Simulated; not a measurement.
**Ge: stiffness from a series of strains**

```xyz
4
Lattice="3.9976 0.0000 0.0000 -1.9988 3.4620 0.0000 0.0000 0.0000 6.5994" Properties=species:S:1:pos:R:3 pbc="T T T"
Ge    1.9988    1.1540    0.4151
Ge    0.0000    2.3080    3.7148
Ge    1.9988    1.1540    2.8846
Ge    0.0000    2.3080    6.1843
```

Atoms are numbered in the order listed.

The cell is the one relaxed in the Materials Project (mp-1007760), not relaxed further here; entries there can be hypothetical.

These are results of an electronic-structure code, DFT, PBE, all-electron LAPW, scalar-relativistic, not measurements.

Settings: a Γ-centred 11×11×6 k mesh, Fermi–Dirac smearing of 0.05 eV, basis error target 1 meV/atom, no spin polarisation.

The strain is applied along the Cartesian axes of the cell as listed (γ is the engineering shear, twice εxy = εyz = εzx). Fractional coordinates are held (clamped ions).

σ is the change of stress from the unstrained cell, whose pressure is 2.91 GPa (positive in compression); in σ tension is positive, so slopes are stress–strain coefficients at that pressure. In a metal the k mesh adds noise.

Only quantities that a quadratic follows smoothly over the whole series are listed; rougher ones are left out.

```csv
γ,σxy (GPa),σyz (GPa)
-0.0300,-2.11,-1.47
-0.0200,-1.40,-0.98
-0.0100,-0.70,-0.49
0.0000,0.00,0.00
0.0200,1.39,0.97
0.0300,2.08,1.45
```

Question: Fit the series and read off the stiffness at zero strain.

Answer: Least-squares fits y = p0 + p1 x + p2 x² to the rows give σxy (GPa): p1 = 69.8, p2 = -17; σyz (GPa): p1 = 48.7, p2 = -10.

Question: One run, at γ = 0.0100, is withheld. Predict its row.

Answer: The fits give 0.70, 0.49; the run gave 0.70, 0.49.

Run times: 7 timed runs behind this (inputs of 4 atoms) took 3.5 to 12 min of wall time each (median 6.9 min), on one thread of various AMD EPYC, Arm Neoverse and Intel Xeon processors. Launch command: `dft run input.yaml --threads 1 --pin off --max-ram 4096MiB --backend cpu --events-out ev --progress --plain --runs-dir out`. The hosts were shared, and the program was a development build.
